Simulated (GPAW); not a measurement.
# AlN (Fm-3m) in GPAW: further runs

The runs below take AlN through band structure, equation of state, single point, with r2SCAN, TB-mBJ.

Everything below comes from runs of GPAW 26.7.0. Logs are shortened: lines on timing, memory, paths and dates and some standing lists are left out, and cuts for length are marked. The log counts tension as positive stress, the text compression.

## Step 1: Starting point

Symmetry: Fm-3m, No. 225, cubic system. Conventional cell: a = 4.069 Å, b = 4.069 Å, c = 4.069 Å, α = 90.00°, β = 90.00°, γ = 90.00°. Al (site symmetry m-3m) has 6 N at 2.03 Å as nearest neighbours. N (site symmetry m-3m) is surrounded by 6 Al at 2.03 Å.

Measurements of this composition are mostly on another form, of space group No. 186.

## Step 2: Band structure, r2SCAN

run.py

```python
from ase import Atoms
from ase.dft.bandgap import bandgap
from ase.io import write
from ase.units import GPa
from gpaw import GPAW, PW

atoms = Atoms(['Al', 'N'],
              cell=[[0.0, 2.034518, 2.034518],
                    [2.034518, 0.0, 2.034518],
                    [2.034518, 2.034518, 0.0]],
              scaled_positions=[[0.5, 0.5, 0.5],
                                [0.0, 0.0, 0.0]],
              pbc=True)

calc = GPAW(mode=PW(800),
            xc='MGGA_X_R2SCAN+MGGA_C_R2SCAN',
            kpts={'size': (11, 11, 11), 'gamma': True},
            occupations={'name': 'fermi-dirac', 'width': 0.05},
            nbands=11,
            convergence={'density': 1e-05, 'energy': 1e-05},
            maxiter=150,
            txt='gpaw.txt')
atoms.calc = calc
energy = atoms.get_potential_energy()
forces = atoms.get_forces()
stress = atoms.get_stress()
calc.write('gs.gpw')
write('result.traj', atoms)
print(f'Energy: {energy:.6f} eV')
print('Forces (eV/A):')
print(forces.round(4))
print('Stress (GPa):', (stress / GPa).round(3))
print('Fermi level:', round(calc.get_fermi_level(), 4), 'eV')
print(f'Gap: {bandgap(calc)[0]:.4f} eV, direct: {bandgap(calc, direct=True)[0]:.4f} eV')

path = atoms.cell.bandpath('GXWKGLUWLK,UX', npoints=80, eps=1e-4)
bs_calc = calc.fixed_density(kpts=path, symmetry='off', nbands=18,
                             convergence={'bands': 'CBM+6.0', 'eigenstates': 1e-6}, txt='bands.txt')
bs = bs_calc.band_structure()
bs.write('bs.json')
print(f'Gap on the path: {bandgap(bs_calc)[0]:.4f} eV')
```

Potentials or basis: GPAW PAW data sets (gpaw-data 1.2.1), pw.

On the command line:

```
$ OMP_NUM_THREADS=1 python run.py
```

gpaw.txt:

```text
__  _  _
 | _ |_)|_||  |
 |__||  | ||/\| - 26.7.0

Input parameters:
  mode=PW(ecut=800.0),
  convergence={'density': 1e-05, 'energy': 1e-05},
  kpts=MonkhorstPack(size=(11, 11, 11), gamma=True),
  maxiter=150,
  nbands=11,
  occupations=Occupations(name='fermi-dirac', width=0.05),
  xc=XC(name='MGGA_X_R2SCAN+MGGA_C_R2SCAN')

Diagonalizing LCAO Hamiltonian
Converting LCAO to pw mode

              Al

       N

Atoms  # Å, Bohr magnetons
|   | symbol |        x |        y |        z |    initial magnetic moments |
|---|--------|----------|----------|----------|-----------------------------|
| 0 |     Al | 2.034518 | 2.034518 | 2.034518 | ( 0.0000,  0.0000,  0.0000) |
| 1 |      N | 0.000000 | 0.000000 | 0.000000 | ( 0.0000,  0.0000,  0.0000) |

Unit cell  # Å
| periodic |        x |        y |        z |  lengths |    angles |
|----------|----------|----------|----------|----------|-----------|
|      yes | 0.000000 | 2.034518 | 2.034518 | 2.877243 | 60.000000 |
|      yes | 2.034518 | 0.000000 | 2.034518 | 2.877243 | 60.000000 |
|      yes | 2.034518 | 2.034518 | 0.000000 | 2.877243 | 60.000000 |

Number of symmetries: 48
Symmetry operations  # r_c * U_cc + t_c -> r_c
|    | kind |            matrix            |
|----|------|------------------------------|
|  0 |  σ   |  1, 0, 0,  1, 0,-1,  1,-1, 0 |
|  1 |  C2  |  1, 0, 0,  1,-1, 0,  1, 0,-1 |
|  2 |  E   |  1, 0, 0,  0, 1, 0,  0, 0, 1 |
|  3 |  σ   |  1, 0, 0,  0, 0, 1,  0, 1, 0 |
|  4 |  C4  |  1, 0,-1,  1, 0, 0,  1,-1, 0 |
|  5 |  S6  |  1, 0,-1,  1,-1, 0,  1, 0, 0 |
|  6 |  σ   |  1, 0,-1,  0, 1,-1,  0, 0,-1 |
|  7 |  C3  |  1, 0,-1,  0, 0,-1,  0, 1,-1 |
|  8 |  S6  |  1,-1, 0,  1, 0, 0,  1, 0,-1 |
|  9 |  C4  |  1,-1, 0,  1, 0,-1,  1, 0, 0 |
| 10 |  C3  |  1,-1, 0,  0,-1, 1,  0,-1, 0 |
| 11 |  σ   |  1,-1, 0,  0,-1, 0,  0,-1, 1 |
| 12 |  σ   |  0, 1, 0,  1, 0, 0,  0, 0, 1 |
| 13 |  C4  |  0, 1, 0,  0, 1,-1, -1, 1, 0 |
| 14 |  C3  |  0, 1, 0,  0, 0, 1,  1, 0, 0 |
| 15 |  S6  |  0, 1, 0, -1, 1, 0,  0, 1,-1 |
| 16 |  C2  |  0, 1,-1,  1, 0,-1,  0, 0,-1 |
| 17 |  σ   |  0, 1,-1,  0, 1, 0, -1, 1, 0 |
| 18 |  S4  |  0, 1,-1,  0, 0,-1,  1, 0,-1 |
| 19 |  C4  |  0, 1,-1, -1, 1, 0,  0, 1, 0 |
| 20 |  C3  |  0, 0, 1,  1, 0, 0,  0, 1, 0 |
| 21 |  σ   |  0, 0, 1,  0, 1, 0,  1, 0, 0 |
| 22 |  S6  |  0, 0, 1,  0,-1, 1, -1, 0, 1 |
| 23 |  C4  |  0, 0, 1, -1, 0, 1,  0,-1, 1 |
| 24 |  S4  |  0, 0,-1,  1, 0,-1,  0, 1,-1 |
| 25 |  C3  |  0, 0,-1,  0, 1,-1,  1, 0,-1 |
| 26 |  C2  |  0, 0,-1,  0,-1, 0, -1, 0, 0 |
| 27 |  S6  |  0, 0,-1, -1, 0, 0,  0,-1, 0 |
| 28 |  S4  |  0,-1, 1,  1,-1, 0,  0,-1, 0 |
| 29 |  C4  |  0,-1, 1,  0, 0, 1, -1, 0, 1 |
| 30 |  C2  |  0,-1, 1,  0,-1, 0,  1,-1, 0 |
| 31 |  σ   |  0,-1, 1, -1, 0, 1,  0, 0, 1 |
| 32 |  C3  |  0,-1, 0,  1,-1, 0,  0,-1, 1 |
| 33 |  S6  |  0,-1, 0,  0, 0,-1, -1, 0, 0 |
| 34 |  S4  |  0,-1, 0,  0,-1, 1,  1,-1, 0 |
| 35 |  C2  |  0,-1, 0, -1, 0, 0,  0, 0,-1 |
| 36 |  C2  | -1, 1, 0,  0, 1, 0,  0, 1,-1 |
| 37 |  S6  | -1, 1, 0,  0, 1,-1,  0, 1, 0 |
| 38 |  S4  | -1, 1, 0, -1, 0, 1, -1, 0, 0 |
| 39 |  C3  | -1, 1, 0, -1, 0, 0, -1, 0, 1 |
| 40 |  S6  | -1, 0, 1,  0, 0, 1,  0,-1, 1 |
| 41 |  C2  | -1, 0, 1,  0,-1, 1,  0, 0, 1 |
| 42 |  C3  | -1, 0, 1, -1, 1, 0, -1, 0, 0 |
| 43 |  S4  | -1, 0, 1, -1, 0, 0, -1, 1, 0 |
| 44 |  C2  | -1, 0, 0,  0, 0,-1,  0,-1, 0 |
| 45 |  i   | -1, 0, 0,  0,-1, 0,  0, 0,-1 |
| 46 |  σ   | -1, 0, 0, -1, 1, 0, -1, 0, 1 |
| 47 |  C2  | -1, 0, 0, -1, 0, 1, -1, 1, 0 |

BZ-sampling:
  Number of BZ points: 1331
  Number of IBZ points: 56

  Monkhorst-Pack size: [11, 11, 11]
  Monkhorst-Pack shift: [0, 0, 0]

K-points  # in reciprocal-cell coordinates
|     |                                coordinates |     weight |
|-----|--------------------------------------------|------------|
|   0 | (  0.00000000,   0.00000000,   0.00000000) | 0.00075131 |
|   1 | (  0.09090909,   0.09090909,   0.00000000) | 0.00450789 |
|   2 | (  0.09090909,   0.09090909,   0.09090909) | 0.00601052 |
|   3 | (  0.18181818,   0.09090909,   0.09090909) | 0.00901578 |
|   4 | (  0.18181818,   0.18181818,   0.00000000) | 0.00450789 |
|   5 | (  0.18181818,   0.18181818,   0.09090909) | 0.01803156 |
|   6 | (  0.18181818,   0.18181818,   0.18181818) | 0.00601052 |
|   7 | (  0.27272727,   0.18181818,   0.09090909) | 0.01803156 |
|   8 | (  0.27272727,   0.18181818,   0.18181818) | 0.01803156 |
|   9 | (  0.27272727,   0.27272727,   0.00000000) | 0.00450789 |
| ... |                                            |            |
|  55 | (  0.45454545,   0.45454545,   0.45454545) | 0.00601052 |

Plane wave coefficients: 893
Cutoff: 800.0 eV

Spin-components: 1 (collinear spins)
Bands:           11
Projectors:      10
Spin-degeneracy: 2
Datatype:        complex128

Parallelization:
  kpt:    1
  domain: 1
  band:   1

Density:
  Valence electrons: 8.0
  Components: 1
  Grid points: [20 20 20]
  Charge: 0.0  # |e|

Potential:
  Grid points: [20 20 20]

species:
  Al:
    name:    Aluminium
    Z:       13.0
    valence: 3
    core:    10
    charge:  0.0  # [|e|]
    compensation charges:
      type: gauss
      rc: 0.34  # [Å]
      lmax: 2
    cutoffs:
      filter: 1.91  # [Å]
      core: 2.36  # [Å]
    projectors
    | kind |    occ | energy [eV] | rcut [Å] |
    |------|--------|-------------|----------|
    |   3s |  2.000 |      -7.753 |    1.085 |
    |   3p |  1.000 |      -2.712 |    1.085 |
    |    s |        |      19.459 |    1.085 |
    |    p |        |      24.499 |    1.085 |
    |    d |        |       0.000 |    1.085 |

    Using partial waves for Al as LCAO basis

  N:
    name:    Nitrogen
    Z:       7.0
    valence: 5
    core:    2
    charge:  0.0  # [|e|]
    compensation charges:
      type: gauss
      rc: 0.18  # [Å]
      lmax: 2
    cutoffs:
      filter: 1.11  # [Å]
      core: 0.96  # [Å]
    projectors
    | kind |    occ | energy [eV] | rcut [Å] |
    |------|--------|-------------|----------|
    |   2s |  2.000 |     -18.583 |    0.603 |
    |   2p |  3.000 |      -7.089 |    0.529 |
    |    s |        |       8.629 |    0.603 |
    |    p |        |      20.123 |    0.529 |
    |    d |        |       0.000 |    0.577 |

    Using partial waves for N as LCAO basis

Reference energy: -8085.144769  # eV

eigensolver:
  PPCG
  Converge bands: occupied
  niter=2

density mixing:
  MSR1-Mixer
  Pratt-step length: 0.05
  Maximum mixing coefficient: 0.75
  Old densities: 10
  SVD Regularization: 0.005
  Good broyden scale: 1.0
  Trust region scale: 1.0
  Backstep threshold: 4.0
  History deletion threshold: 6.0
  Fourier metric: weight=20.0, sigma=0.015

occupation numbers:
  Fermi-Dirac:
    width: 0.0500  # eV

poisson solver:
  ecut: 6400.0  # eV

xc functional:
  name: MGGA_X_R2SCAN+MGGA_C_R2SCAN with 2 nearest neighbor stencil

convergence criteria:
[... 6 lines left out ...]
|iter     | |      energy | eigst |  dens |
|---------|-|-------------|-------|-------|
|iter:   1| |  -22.122252 | -0.11 |       |
|iter:   2| |  -19.533294 | -1.58 | -0.64 |
|iter:   3| |  -18.630330 | -0.97 | -0.68 |
|iter:   4| |  -18.701274 | -2.48 | -1.28 |
|iter:   5| |  -18.714443 | -2.89 | -1.61 |
|iter:   6| |  -18.714524 | -4.96 | -2.70 |
|iter:   7| |  -18.714546 | -5.62 | -3.16 |
|iter:   8| |  -18.714546c| -7.63c| -4.09 |
|iter:   9| |  -18.714546c| -7.74c| -5.11c|

Converged in 9 steps
Energy contributions relative to reference atoms: (reference = -8085.144769)

Energy contributions:
  Kinetic:           8.900494
  Coulomb:          -5.551123
  Zero:              0.043406
  External:          0.000000
  Xc:              -22.107323
  Entropy:          -0.000000
  Spinorbit:         0.000000
  ----------------------------
  Free energy:     -18.714546
  Extrapolated:    -18.714546

dipole moment: (-10.086212, -10.086212, -10.086212)  # |e|*Ang

Fermi level: 10.490
Eigenvalues  # (at kpt = [0.000, 0.000, 0.000])
| band index |      eig [eV] | occ [0-2] |
|------------|---------------|-----------|
|          0 |        -8.699 |     2.000 |
|          1 |         9.552 |     2.000 |
|          2 |         9.552 |     2.000 |
|          3 |         9.552 |     2.000 |
|          4 |        15.761 |     0.000 |
|          5 |        22.451 |     0.000 |
|          6 |        22.451 |     0.000 |
|          7 |        22.451 |     0.000 |
|          8 |        28.069 |     0.000 |
|          9 |        28.069 |     0.000 |
|         10 |        28.253 |     0.000 |

Gap: 5.388 eV
Transition (v -> c):
  (s=0, k=0, n=3, [0.00, 0.00, 0.00]) -> (s=0, k=50, n=4, [0.45, 0.45, 0.00])
Direct/indirect transitions are different
Direct gap: 6.209 eV
Transition at: (s=0, k=0, n=3, [0.00, 0.00, 0.00])

Forces  # eV/Ang
|        x |        y |        z |
|----------|----------|----------|
| -0.00000 |  0.00000 | -0.00000 |  # Al   0
|  0.00000 | -0.00000 | -0.00000 |  # N    1

Stress tensor  # eV/Ang^3
|         x |         y |         z |
|-----------|-----------|-----------|
|  0.031530 |  0.000000 | -0.000000 |
|  0.000000 |  0.031530 | -0.000000 |
| -0.000000 | -0.000000 |  0.031530 |

# Writing to gs.gpw (mode='')
```

Run time: 38 s. Hardware: 1 thread of Arm Neoverse V2, shared host; peak memory 0.24 GiB.

Results:

```
Free energy             : -18.7145 eV
Pressure                : -5.1 GPa
Band gap on the k mesh  : 5.39 eV, indirect (least direct gap 6.21 eV)
Band gap along the path : 5.26 eV, indirect (least direct gap 6.21 eV)
```

Levels at the corners of the path, in eV from the valence-band top:
| point | band 2 | band 3 | band 4 | band 5 | band 6 | band 7 |
| --- | --- | --- | --- | --- | --- | --- |
| Γ | 0.00 | 0.00 | 0.00 | 6.21 | 12.90 | 12.90 |
| X | -7.44 | -2.86 | -2.86 | 5.26 | 6.04 | 15.13 |
| W | -5.74 | -5.74 | -3.91 | 8.80 | 11.59 | 11.59 |
| K | -6.57 | -5.47 | -2.35 | 6.56 | 10.04 | 13.78 |
| Γ | 0.00 | 0.00 | 0.00 | 6.21 | 12.90 | 12.90 |
| L | -8.34 | -1.12 | -1.12 | 6.79 | 11.75 | 11.75 |
| U | -6.57 | -5.47 | -2.35 | 6.56 | 10.04 | 13.78 |
| W | -5.74 | -5.74 | -3.91 | 8.80 | 11.59 | 11.59 |
| L | -8.34 | -1.12 | -1.12 | 6.79 | 11.75 | 11.75 |
| K | -6.57 | -5.47 | -2.35 | 6.56 | 10.04 | 13.78 |
| U | -6.57 | -5.47 | -2.35 | 6.56 | 10.04 | 13.78 |
| X | -7.44 | -2.86 | -2.86 | 5.26 | 6.04 | 15.13 |

Caveat: the PAW data sets were made with another functional, which shifts forces and pressure a little; the mesh misses the band edges, which the band path finds closer together.

## Step 3: Equation of state, r2SCAN

run.py

```python
from ase import Atoms
from ase.eos import EquationOfState
from ase.io import Trajectory
from ase.units import GPa
from gpaw import GPAW, PW

atoms = Atoms(['Al', 'N'],
              cell=[[0.0, 2.034518, 2.034518],
                    [2.034518, 0.0, 2.034518],
                    [2.034518, 2.034518, 0.0]],
              scaled_positions=[[0.5, 0.5, 0.5],
                                [0.0, 0.0, 0.0]],
              pbc=True)

traj = Trajectory('eos.traj', 'w')
volumes, energies = [], []
for x in [0.94, 0.96, 0.98, 1.0, 1.02, 1.04, 1.06]:
    a = atoms.copy()
    a.set_cell(atoms.cell * x**(1 / 3), scale_atoms=True)
    calc = GPAW(mode=PW(800),
                xc='MGGA_X_R2SCAN+MGGA_C_R2SCAN',
                kpts={'size': (11, 11, 11), 'gamma': True},
                occupations={'name': 'fermi-dirac', 'width': 0.05},
                nbands=11,
                convergence={'density': 1e-05, 'energy': 1e-05},
                maxiter=150,
                txt=f'eos-{x:.2f}.txt')
    a.calc = calc
    energies.append(a.get_potential_energy(force_consistent=True))
    volumes.append(a.get_volume())
    p = -a.get_stress()[:3].mean() / GPa
    calc.write(f'eos-{x:.2f}.gpw')
    traj.write(a)
    print(f'{x:.2f} {volumes[-1]:10.4f} A^3 {energies[-1]:14.6f} eV {p:9.3f} GPa', flush=True)

v0, e0, B = EquationOfState(volumes, energies, eos='birchmurnaghan').fit()
print(f'V0 = {v0:.4f} A^3, E0 = {e0:.6f} eV, B0 = {B / GPa:.2f} GPa')
```

Potentials or basis: GPAW PAW data sets (gpaw-data 1.2.1), pw.

On the command line:

```
$ OMP_NUM_THREADS=1 python run.py
```

What it wrote:

```text
__  _  _
 | _ |_)|_||  |
 |__||  | ||/\| - 26.7.0

Input parameters:
  mode=PW(ecut=800.0),
  convergence={'density': 1e-05, 'energy': 1e-05},
  kpts=MonkhorstPack(size=(11, 11, 11), gamma=True),
  maxiter=150,
  nbands=11,
  occupations=Occupations(name='fermi-dirac', width=0.05),
  xc=XC(name='MGGA_X_R2SCAN+MGGA_C_R2SCAN')

Diagonalizing LCAO Hamiltonian
Converting LCAO to pw mode

              Al

       N

Atoms  # Å, Bohr magnetons
|   | symbol |        x |        y |        z |    initial magnetic moments |
|---|--------|----------|----------|----------|-----------------------------|
| 0 |     Al | 1.992986 | 1.992986 | 1.992986 | ( 0.0000,  0.0000,  0.0000) |
| 1 |      N | 0.000000 | 0.000000 | 0.000000 | ( 0.0000,  0.0000,  0.0000) |

Unit cell  # Å
| periodic |        x |        y |        z |  lengths |    angles |
|----------|----------|----------|----------|----------|-----------|
|      yes | 0.000000 | 1.992986 | 1.992986 | 2.818507 | 60.000000 |
|      yes | 1.992986 | 0.000000 | 1.992986 | 2.818507 | 60.000000 |
[... 197 lines left out ...]

Converged in 9 steps
Energy contributions relative to reference atoms: (reference = -8085.144769)

Energy contributions:
  Kinetic:          15.485668
  Coulomb:         -10.640245
  Zero:              0.040537
  External:          0.000000
  Xc:              -23.574610
  Entropy:          -0.000000
  Spinorbit:         0.000000
  ----------------------------
  Free energy:     -18.688650
  Extrapolated:    -18.688650

dipole moment: (-9.874117, -9.874117, -9.874117)  # |e|*Ang

Fermi level: 11.585
Eigenvalues  # (at kpt = [0.000, 0.000, 0.000])
| band index |      eig [eV] | occ [0-2] |
|------------|---------------|-----------|
|          0 |        -8.476 |     2.000 |
|          1 |        10.356 |     2.000 |
|          2 |        10.356 |     2.000 |
|          3 |        10.356 |     2.000 |
|          4 |        17.508 |     0.000 |
|          5 |        23.459 |     0.000 |
|          6 |        23.459 |     0.000 |
|          7 |        23.459 |     0.000 |
|          8 |        29.351 |     0.000 |
|          9 |        29.351 |     0.000 |
|         10 |        29.458 |     0.000 |

Gap: 6.009 eV
Transition (v -> c):
  (s=0, k=0, n=3, [0.00, 0.00, 0.00]) -> (s=0, k=50, n=4, [0.45, 0.45, 0.00])
Direct/indirect transitions are different
Direct gap: 7.152 eV
Transition at: (s=0, k=0, n=3, [0.00, 0.00, 0.00])

Stress tensor  # eV/Ang^3
|         x |         y |         z |
|-----------|-----------|-----------|
| -0.079795 |  0.000000 |  0.000000 |
|  0.000000 | -0.079795 |  0.000000 |
|  0.000000 |  0.000000 | -0.079795 |

# Writing to eos-0.94.gpw (mode='')
```

stdout:

```text
0.94    15.8322 A^3     -18.688650 eV    12.785 GPa
0.96    16.1691 A^3     -18.709895 eV     6.219 GPa
0.98    16.5060 A^3     -18.718241 eV     0.303 GPa
1.00    16.8428 A^3     -18.714546 eV    -5.052 GPa
1.02    17.1797 A^3     -18.700329 eV    -9.877 GPa
1.04    17.5165 A^3     -18.675984 eV   -14.255 GPa
1.06    17.8534 A^3     -18.643228 eV   -18.200 GPa
V0 = 16.5666 A^3, E0 = -18.718386 eV, B0 = 272.24 GPa
```

eos-0.96.txt:

```text
SCF iterations
|iter     | |      energy | eigst |  dens |
|---------|-|-------------|-------|-------|
|iter:   1| |  -22.110030 | -0.11 |       |
|iter:   2| |  -19.557323 | -1.57 | -0.64 |
|iter:   3| |  -18.622818 | -0.97 | -0.68 |
|iter:   4| |  -18.696087 | -2.45 | -1.29 |
|iter:   5| |  -18.709810 | -2.85 | -1.62 |
[... 40 lines left out ...]
  (s=0, k=0, n=3, [0.00, 0.00, 0.00]) -> (s=0, k=50, n=4, [0.45, 0.45, 0.00])
Direct/indirect transitions are different
Direct gap: 6.824 eV
Transition at: (s=0, k=0, n=3, [0.00, 0.00, 0.00])

Stress tensor  # eV/Ang^3
|         x |         y |         z |
|-----------|-----------|-----------|
| -0.038813 | -0.000000 | -0.000000 |
| -0.000000 | -0.038813 |  0.000000 |
| -0.000000 |  0.000000 | -0.038813 |

# Writing to eos-0.96.gpw (mode='')
```

It took 2.4 min on 1 thread of Arm Neoverse V2, shared host; peak memory 0.42 GiB.

What came out:

| Item | Value |
| --- | --- |
| Equilibrium volume | 8.28 Å³/atom (rough: see the caveat) |
| Bulk modulus | 272 GPa (rough) |

Energy against volume, from the lowest point:
```
volume (Å³/atom)  energy (meV/atom)
           7.916              14.80
           8.085               4.17
           8.253               0.00
           8.421               1.85
           8.590               8.96
           8.758              21.13
           8.927              37.51
```

Caveat: the PAW data sets were made with another functional, which shifts forces and pressure a little.

[end of part 1 of 2]
